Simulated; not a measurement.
**Exchange couplings of GdCd (Pm-3m)**

Geometry: a structure from the Materials Project, repeated to hold the magnetic orders; nothing is relaxed.

Settings: PBE, 7×7×4 k mesh, Fermi–Dirac smearing of 0.05 eV. PAW means the program on its default frozen-core files. Site moments are integrated in spheres about the atoms.

The run was typed so:

```yaml
crystal:
  lattice:
    - [3.75958674, 0.0, 0.0]
    - [0.0, 3.75958674, 0.0]
    - [0.0, 0.0, 7.51917348]
  atoms:
    - { symbol: Gd, position: [0.5, 0.5, 0.25], spin: 7.1 }
    - { symbol: Gd, position: [0.5, 0.5, 0.75], spin: -7.1 }
    - { symbol: Cd, position: [0.0, 0.0, 0.0] }
    - { symbol: Cd, position: [0.0, 0.0, 0.5] }
magnetization:
  spin_polarized: true
kpoints:
  mp_grid: { grid: [7, 7, 4] }
scf:
  occupations: { method: fermi_dirac, width: 0.05 }
  lower_state_search: "off"
hamiltonian:
  xc: pbe
  pseudopotentials: { kind: paw }
output:
  eigenvalues: false
  eigenstates:
    nscf_kmesh: { grid: [7, 7, 4] }
    top_band: c69
    exchange_couplings: { magnetic: [{ species: Gd }] }
```

Command: `dft run input.yaml --threads 2 --pin off --max-ram 6144MiB --backend cpu --events-out ev --progress --plain --runs-dir out`

Site moments (μB): Gd1 7.11, Gd2 -7.11, Cd3 0.00, Cd4 0.00. Cell moment 0.00 μB.

Couplings come from the force theorem (directions of the magnetic atoms constrained, all else relaxed) on a 7×7×4 mesh, with E = −Σ J e_i·e_j over ordered pairs of unit vectors, so positive J favours parallel moments.

| pair | count | J PAW (meV) |
| --- | --- | --- |
| Gd1–Gd at 3.76 Å, set 1 | 4 | +3.00 |
| Gd1–Gd at 3.76 Å, set 2 | 2 | +2.20 |
| Gd1–Gd at 5.32 Å, set 1 | 4 | +0.15 |
| Gd1–Gd at 5.32 Å, set 2 | 8 | -0.24 |
| Gd1–Gd at 6.51 Å | 8 | +0.38 |
| Gd1–Gd at 7.52 Å, set 1 | 4 | -0.15 |
| Gd1–Gd at 7.52 Å, set 2 | 2 | -0.65 |
| Gd1–Gd at 8.41 Å, set 1 | 8 | +0.16 |
| Gd1–Gd at 8.41 Å, set 2 | 8 | -0.09 |
| Gd1–Gd at 8.41 Å, set 3 | 8 | +0.05 |
| Gd1–Gd at 9.21 Å | 24 | +0.29 |
| Gd1–Gd at 10.63 Å, set 1 | 4 | +0.01 |
| Gd1–Gd at 10.63 Å, set 2 | 8 | +0.17 |
| Gd1–Gd at 11.28 Å, set 1 | 4 | +0.10 |
| Gd1–Gd at 11.28 Å, set 2 | 16 | -0.08 |
| Gd1–Gd at 11.28 Å, set 3 | 8 | -0.06 |
| Gd1–Gd at 11.28 Å, set 4 | 2 | +0.12 |

Pairs at one distance with different couplings are listed as sets.

The program reports that this state isn't the lowest of its own couplings. The gain of the softest rotation is smaller than what its band sum leaves out of a whole turn, though, so more bands could change its sign.

The couplings come from one mesh, and their convergence in k wasn't tested.

Without U a semilocal functional puts the f levels too near the Fermi level, which can change moments and the order of magnetic states; site and cell moments are spin moments. The runs typed with the search for lower states off end where their start leads. Spin–orbit coupling is left out although heavy atoms are present. With open f shells a run can end in a state that isn't the lowest. None of this fixes the real material's magnetic order: only patterns that fit the cell were computed, at zero temperature, with a functional that can overstate moments.

Run time: the run behind this (4 atoms in its input) needed 3.8 min (wall time) on 2 threads of Arm Neoverse V1, with a peak memory of 1.6 GiB. The host was shared, and the program was a development build.
